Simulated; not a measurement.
A relaxation computed with an electronic-structure code, from input to last step.

```yaml
crystal:
  lattice:
    - [-2.1162498263, 2.1162498263, 3.5182534126]
    - [2.1162498263, -2.1162498263, 3.5182534126]
    - [2.1162498263, 2.1162498263, -3.5182534126]
  atoms:
    - { symbol: Cs, position: [0.0, 0.0, 0.0] }
    - { symbol: O, position: [0.406769824, 0.406769824, 0.0], spin: 0.34 }
    - { symbol: O, position: [0.593230176, 0.593230176, 0.0], spin: 0.34 }
basis:
  ecutwfc: 420
kpoints:
  mp_grid: { grid: [14, 14, 14] }
hamiltonian:
  xc: pbesol
scf:
  occupations: { method: gaussian, width: 0.1 }
output:
  forces: true
  stress: true
  eigenvalues: true
  populations: true
  write_density: true
  write_potential: true
  elf: true
  volumetric_format: npy
magnetization:
  spin_polarized: true
relax:
  adjacent_minimum: "off"
  f_tol: 0.01
  max_steps: 30
  cell: { stress_tol: 0.1, fix: [volume] }
```

```bash
dft run input.yaml --threads 1 --pin off --max-ram 2560MiB --backend cpu --events-out ev --progress --plain --runs-dir out
```

Method: DFT PBEsol, scalar-relativistic, plane waves, PAW.

The volume is held at 0.94 times that of the relaxed cell.

Of 4 frames 3 are shown, positions in Å and forces in eV/Å; the SCF threshold varies from step to step. Steps run on the plane waves of an earlier cell, with a Pulay correction in the pressure. The basis is chosen afresh for the last frame, the zero of the energies, and at times for earlier ones too; energy and pressure step there, also at an unchanged geometry.

```xyz
3
Lattice="-2.1162 2.1162 3.5183 2.1162 -2.1162 3.5183 2.1162 2.1162 -3.5183" Properties=species:S:1:pos:R:3:forces:R:3 pbc="T T T" step=1 free_energy_over_end_meV_per_atom=1.13 pressure_GPa=2.16
Cs    0.0000    0.0000    0.0000    0.0000    0.0000    0.0000
O     0.0000    0.0000    2.8622    0.0000    0.0000   -0.5439
O     0.0000    0.0000    4.1743    0.0000    0.0000    0.5439
3
Lattice="-2.1130 2.1130 3.5289 2.1130 -2.1130 3.5289 2.1130 2.1130 -3.5289" Properties=species:S:1:pos:R:3:forces:R:3 pbc="T T T" step=2 free_energy_over_end_meV_per_atom=0.17 pressure_GPa=1.85
Cs    0.0000    0.0000    0.0000    0.0000    0.0000    0.0000
O     0.0000    0.0000    2.8694    0.0000    0.0000   -0.2473
O     0.0000    0.0000    4.1884    0.0000    0.0000    0.2473
3
Lattice="-2.1130 2.1130 3.5290 2.1130 -2.1130 3.5290 2.1130 2.1130 -3.5290" Properties=species:S:1:pos:R:3:forces:R:3 pbc="T T T" step=4 free_energy_over_end_meV_per_atom=0.00 pressure_GPa=1.59
Cs    0.0000    0.0000    0.0000    0.0000    0.0000    0.0000
O     0.0000    0.0000    2.8666    0.0000    0.0000    0.0018
O     0.0000    0.0000    4.1914    0.0000    0.0000   -0.0018
```

It took 5 min on 1 thread of Intel(R) Xeon(R) Processor @ 2.50GHz (Skylake/Cascade Lake), on a shared host, peak memory 0.69 GiB.

Spin-orbit coupling is left out, which matters for the bands of heavy elements.